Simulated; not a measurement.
Bulk crystal (ZrSi$_{2}$) after relaxation:

```
Zr Si
1.0
     1.85259   -7.39401    0.00000
     1.85259    7.39401    0.00000
     0.00000    0.00000    3.67907
Zr Si
2 4
Direct
  0.89467 0.10533 0.75000
  0.10533 0.89467 0.25000
  0.55310 0.44690 0.75000
  0.44690 0.55310 0.25000
  0.25031 0.74969 0.75000
  0.74969 0.25031 0.25000
```

Miller indices refer to the conventional cell of Cmcm (No. 63), a = 3.705 Å, b = 14.788 Å, c = 3.679 Å, α = 90.00°, β = 90.00°, γ = 90.00°.

Consider the (010) slab of 9 planes, 10.5 Å thick with 15 Å of vacuum as cut; outer planes Zr (top) and Zr (bottom), all atoms relaxed.

The calculation used DFT PBE, scalar-relativistic, plane waves, PAW. Plane waves to 420 eV, a k mesh through Γ of 9×9×1 on the computed 10-atom cell and Gaussian smearing (0.10 eV); no spin polarisation. A dipole correction removes the field between periodic images along c.

The slab isn't stoichiometric (Zr2Si3), so its surface energy depends on the chemical potentials; it is given with the excess atoms taken from the element's standard state, a limit at which the compound may itself be unstable, so the figure can be too low.

(1) Predict the surface energy with the excess atoms taken from the elements.

(2) Give the work function.

(3) The top two planes lie 0.772 Å apart in the bulk. How does relaxation change this?

Answers

(1) 1.01 J/m².

(2) 3.31 eV.

(3) The spacing becomes 0.308 Å (-60.2 %).

Timing: 6 of the runs behind this (inputs of 2 to 10 atoms) took 1.4 s to 10 min of wall time each (median 68 s), on one thread of various Arm Neoverse and Intel Xeon processors (where recorded). Among them: PBE single point (2 runs, 6 to 10 atoms), 8.6 s to 2.1 min each; PBE cell relaxation (6 atoms), 3.2 min; PBE relaxation (10 atoms), 10 min. Each time covers all that its run computed. Some hosts were shared, and the program was a development build.
